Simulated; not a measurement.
CaH₁₂Cl₂O₆ — 35Cl nuclear quadrupole resonance

Cell: a COD entry whose atoms were relaxed with PBE, the cell held.

Space group P321 (No. 150); a = 7.8759, c = 3.9545 Å, γ = 120.00°.

```
site  Wyckoff  site symmetry       x       y       z
  Ca       1a            32.  0.0000  0.0000  0.0000
  H2       6g              1  0.4357  0.1003  0.9009
  H8       6g              1  0.7655  0.1137  0.4821
  Cl       2d            3..  0.3333  0.6667  0.4031
 O16       3e            .2.  0.3108  0.0000  0.0000
 O19       3f            .2.  0.7853  0.0000  0.5000
```

One atom of each set is listed.

Level of theory: DFT, PBE, plane waves and PAW, scalar-relativistic, 420 eV cutoff, Γ-centred 4×4×6 k-points, Fermi–Dirac smearing 0.02 eV.

35Cl: I = 3/2, Q = -81.12 mb (year-2017 value). Static lattice, zero field.

(1) At which frequencies do the 35Cl NQR lines lie?

(2) And for ³⁷Cl (I = 3/2, Q = -63.93 mb) on Cl?

Answers

(1) For I = 3/2 there is one line, ν = (|C_Q|/2)(1 + η²/3)^½.

| site | atoms | V_zz (10²¹ V/m²) | C_Q (MHz) | η | line frequencies (MHz) |
| --- | --- | --- | --- | --- | --- |
| Cl | 2 | -3.26 | 6.40 | 0.00 | 3.20 |

(2) C_Q scales with Q to 5.04 MHz, with lines at 2.52 MHz.

An axis of threefold or higher order runs through Cl, so V_zz lies along it and η is zero.

The relaxation (6 steps) took 79 s of wall time (79 s of CPU time) and 0.53 GiB at its peak, on 1 thread of Arm Neoverse V2 (aarch64; 8 cores open to the job, memory cap 2.5 GiB, no GPU), a shared host with a load of 0.5 a core.
